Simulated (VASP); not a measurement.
LiC in VASP 6.6.1, single-point calculation

INCAR

```
ENCUT = 500
LCHARG = .FALSE.
LWAVE = .FALSE.
EDIFF = 0.0001
PREC = Accurate
NELM = 56
NSW = 0
ISIF = 2
GGA = PE
ALGO = All
IBRION = -1
LASPH = .TRUE.
SIGMA = 0.02
LREAL = .FALSE.
ISMEAR = -1
NBANDS = 15
```

KPOINTS

```
KPOINTS created by Atomic Simulation Environment
0
Gamma
8 8 8
0 0 0
```

POSCAR

```
Li C
 1.0000000000000000
    -1.8431339385000001    2.4613676866000000    2.6626974811999999
     1.8431339385000001   -2.4613676866000000    2.6626974811999999
     1.8431339385000001    2.4613676866000000   -2.6626974811999999
 Li  C
   2   2
Cartesian
 -0.0000000000000002  2.4613676866000000  1.2717196950696255
  1.8431339385000003  0.0000000000000003  1.3909777861303740
 -0.0000000000000001  4.2968435536937060  0.0000000000000000
 -0.0000000000000000  0.6258918195062941 -0.0000000000000000
```

The recommended PBE PAW datasets give the neutral cell 14 valence electrons.

Command

```
mpirun -np 1 vasp_std
```

OSZICAR

```
N       E                     dE             d eps       ncg     rms           ort
DAV:   1     0.435798345734E+02    0.43580E+02   -0.69771E+03  1425   0.955E+02
DAV:   2    -0.168803274530E+02   -0.60460E+02   -0.57120E+02  1425   0.199E+02
DAV:   3    -0.247385516916E+02   -0.78582E+01   -0.78012E+01  1425   0.459E+01
DAV:   4    -0.248484611654E+02   -0.10991E+00   -0.10990E+00  1425   0.809E+00
DAV:   5    -0.248502044950E+02   -0.17433E-02   -0.17433E-02  1425   0.800E-01
SDA:   6    -0.194054394753E+02    0.54448E+01   -0.17433E-02  1425   0.915E+01   0.000E+00
CGA:   7    -0.219714326533E+02   -0.25660E+01   -0.25961E+01  1425   0.527E+00  -0.252E+00
CGA:   8    -0.221998847654E+02   -0.22845E+00   -0.22883E+00  1425   0.162E+00  -0.297E-02
CGA:   9    -0.222396403708E+02   -0.39756E-01   -0.39754E-01  1425   0.412E-01   0.921E-04
CGA:  10    -0.222509546039E+02   -0.11314E-01   -0.11313E-01  1425   0.514E-02   0.376E-04
CGA:  11    -0.222524823545E+02   -0.15278E-02   -0.15268E-02  1425   0.110E-02   0.152E-04
CGA:  12    -0.222528046004E+02   -0.32225E-03   -0.32209E-03  1425   0.170E-03   0.311E-05
CGA:  13    -0.222528684944E+02   -0.63894E-04   -0.63646E-04  1425   0.505E-04   0.198E-05
   1 F= -.22252868E+02 E0= -.22252868E+02  d E =-.239274E-11
```

Standard output (part)

```
POSCAR found type information on POSCAR LiC
 POSCAR found :  2 types and       4 ions
 LDA part: xc-table for (Slater+PW92), standard interpolation
 POSCAR, INCAR and KPOINTS ok, starting setup
 WAVECAR not read
 entering main loop
 gam= 0.000 g(H,U,f)=  0.581E+01 0.334E+01 0.839E-13 ort(H,U,f) = 0.000E+00 0.000E+00 0.000E+00
 gam= 0.000 trial= 0.400  step=  0.5673 mean=  0.4000
 gam= 0.058 g(H,U,f)=  0.368E+00 0.159E+00 0.678E-14 ort(H,U,f) =-0.106E+01 0.809E+00 0.452E-13
 gam= 0.058 trial= 0.417  step=  0.8934 mean=  0.4167
 gam= 0.308 g(H,U,f)=  0.145E+00 0.169E-01 0.528E-14 ort(H,U,f) =-0.721E-01 0.691E-01 0.105E-13
 gam= 0.308 trial= 0.464  step=  0.4931 mean=  0.4644
 gam= 0.254 g(H,U,f)=  0.390E-01 0.220E-02 0.108E-12 ort(H,U,f) =-0.134E-01 0.135E-01 0.794E-12
 gam= 0.254 trial= 0.467  step=  0.5486 mean=  0.4673
 gam= 0.125 g(H,U,f)=  0.501E-02 0.136E-03 0.673E-16 ort(H,U,f) =-0.784E-03 0.821E-03 0.930E-16
 gam= 0.125 trial= 0.475  step=  0.5934 mean=  0.4754
 gam= 0.213 g(H,U,f)=  0.105E-02 0.425E-04 0.477E-16 ort(H,U,f) =-0.536E-04 0.688E-04 0.773E-16
 gam= 0.213 trial= 0.487  step=  0.5865 mean=  0.4872
 gam= 0.155 g(H,U,f)=  0.155E-03 0.152E-04 0.195E-16 ort(H,U,f) =-0.283E-04 0.315E-04 0.434E-16
 gam= 0.155 trial= 0.497  step=  0.7479 mean=  0.4971
 gam= 0.297 g(H,U,f)=  0.471E-04 0.339E-05 0.486E-17 ort(H,U,f) =-0.736E-05 0.934E-05 0.133E-16
 gam= 0.297 trial= 0.522  step=  0.7314 mean=  0.5222
 final diagonalization occupied
```

From OUTCAR

```
k-points           NKPTS =     95   k-points in BZ     NKDIM =     95   number of bands    NBANDS=     15

   NELECT =      14.0000    total number of electrons

   dimension x,y,z NGX =    30 NGY =   30 NGZ =   30
   dimension x,y,z NGXF=    60 NGYF=   60 NGZF=   60

  energy-cutoff  :      500.00
  volume of cell :       48.32
      direct lattice vectors                 reciprocal lattice vectors
    -1.843133939  2.461367687  2.662697481     0.000000000  0.203139093  0.187779499
     1.843133939 -2.461367687  2.662697481     0.271277084  0.000000000  0.187779499
     1.843133939  2.461367687 -2.662697481     0.271277084  0.203139093  0.000000000

 k-points in reciprocal lattice and weights: KPOINTS created by Atomic Simulation Env
   0.00000000  0.00000000  0.00000000       0.002
   0.12500000 -0.00000000  0.00000000       0.008
   0.25000000 -0.00000000  0.00000000       0.008
   0.37500000 -0.00000000  0.00000000       0.008
   0.50000000 -0.00000000  0.00000000       0.004
   0.00000000  0.12500000  0.00000000       0.008
   0.12500000  0.12500000  0.00000000       0.016
   0.25000000  0.12500000  0.00000000       0.016
   ...

 E-fermi :   0.1407

 k-point     1 :       0.0000    0.0000    0.0000
  band No.  band energies     occupation
      1     -43.6121      2.00000
      2     -43.5690      2.00000
      3     -12.4342      2.00000
      4      -2.4394      2.00000
      5      -2.0497      2.00000
      6      -0.6230      2.00000
      7      -0.6035      2.00000
      8       3.1927      0.00000
      9       6.1416      0.00000
     10       7.3691      0.00000
     11       9.2229      0.00000
     12       9.9797      0.00000
     13      11.9061      0.00000
     14      12.2465      0.00000
     15      14.1855      0.00000

 k-point     2 :       0.1250   -0.0000    0.0000
  band No.  band energies     occupation
      1     -43.6105      2.00000
      2     -43.5704      2.00000
      3     -12.4107      2.00000
      4      -2.9382      2.00000
      5      -1.6707      2.00000
      6      -0.6923      2.00000
      7      -0.6611      2.00000
      8       3.5366      0.00000
      9       6.1275      0.00000
     10       7.4766      0.00000
     11       8.9829      0.00000
     12      10.0455      0.00000
     13      11.8858      0.00000
     14      12.7256      0.00000
     15      13.4648      0.00000

 k-point     3 :       0.2500   -0.0000    0.0000
  band No.  band energies     occupation
      1     -43.6061      2.00000
      2     -43.5745      2.00000
      3     -12.3524      2.00000
      4      -3.5804      2.00000
      5      -1.3124      2.00000
      6      -0.7941      2.00000
      7      -0.7934      2.00000
      8       4.3128      0.00000
      9       6.0459      0.00000
     10       7.7605      0.00000
     11       8.5450      0.00000
     12      10.4885      0.00000
     13      11.2183      0.00000
     14      13.3841      0.00000
     15      13.7568      0.00000

 ...

  Total       -0.3870446     -0.0459774      0.0238453     -0.0000000      0.0000000      0.0000000
  in kB      -12.8338345     -1.5245434      0.7906755     -0.0000000      0.0000000      0.0000000
  external PRESSURE =      -4.5225675 kB  Pullay stress =       0.0000000 kB

 POSITION                                       TOTAL-FORCE (eV/Angst)
 -----------------------------------------------------------------------------------
     -0.00000      2.46137      1.27172        -0.000000     -0.000000     -0.021651
      1.84313      0.00000      1.39098         0.000000     -0.000000      0.021651
      0.00000      4.29684      0.00000        -0.000000     -0.761733      0.000000
      0.00000      0.62589      0.00000         0.000000      0.761733     -0.000000
 -----------------------------------------------------------------------------------
    total drift:                                0.000000      0.000000     -0.000000

  FREE ENERGIE OF THE ION-ELECTRON SYSTEM (eV)
  ---------------------------------------------------
  free  energy   TOTEN  =       -22.2528684944 eV

  energy  without entropy=      -22.2528684944  energy(sigma->0) =      -22.25286849
```

It converged. Results: gap between bands v and c on the k mesh 3.49 eV; least direct gap on the k mesh 3.80 eV; pressure -0.5 GPa; largest force 0.76 eV/Å. Band v is the last that the valence electrons fill when counted band by band, and c is the next.

On sound settings PBE gives a gap of 3.49 eV on its mesh and a pressure of -0.4 GPa for the intended cell.

The run took about 39 s on one core of a shared host (Intel Xeon Platinum 8488C) and held 0.24 GiB at most.
